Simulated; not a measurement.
Crystal: GaP.

```xyz
4
Lattice="3.8417 0.0000 0.0000 -1.9209 3.3270 0.0000 0.0000 0.0000 6.3329" Properties=species:S:1:pos:R:3 pbc="T T T"
Ga    0.0000    2.2180    0.0003
Ga    1.9209    1.1090    3.1668
P     0.0000    2.2180    2.3682
P     1.9209    1.1090    5.5346
```

Measurements of this composition are mostly on another form, of space group No. 216.

| Quantity | Value |
| --- | --- |
| Program | unnamed code |
| Task | relaxation of cell and atoms |
| Functional | PBE |
| Potentials or basis | built-in PAW |
| Cutoff | 420 eV (not typed: the program's choice for these potentials) |
| k mesh | 8 × 8 × 4 |
| Occupations | fermi-dirac, width 0.05 eV |
| Spin | no spin polarisation |

At the start: volume 20.24 Å³/atom.

How do energy, volume and symmetry change on relaxing?

It ends after 4 steps and the volume is 20.85 Å³/atom (+3.0 %); space group P6_3mc (No. 186, to 0.05 Å).

The path:
| step | energy change (eV) | largest force (eV/Å) | volume (Å³) |
| --- | --- | --- | --- |
| 1 | 0.0000 | 0.0031 | 80.94 |
| 2 | -0.0169 | 0.0012 | 82.69 |
| 3 | -0.0183 | 0.0002 | 83.41 |
| 4 | -0.0190 | 0.0002 | 83.41 |

Final structure:
```xyz
4
Lattice="3.8812 0.0000 0.0000 -1.9406 3.3612 0.0000 0.0000 0.0000 6.3935" Properties=species:S:1:pos:R:3 pbc="T T T"
Ga    0.0000    2.2408   -0.0003
Ga    1.9406    1.1204    3.1964
P     0.0000    2.2408    2.3915
P     1.9406    1.1204    5.5883
```

Caveat: the plane-wave basis is chosen anew once the cell has moved, so the energies of steps on either side of that aren't comparable.

Cost: the PBE cell relaxation behind this (4 atoms in its input) took 12 s of wall time on 2 threads of Arm Neoverse V1, with a peak memory of 0.36 GiB. Launch command: `dft run input.yaml --threads 2 --pin off --max-ram 5120MiB --backend cpu --events-out ev --progress --plain --runs-dir out`. The host was shared, and the program was a development build.
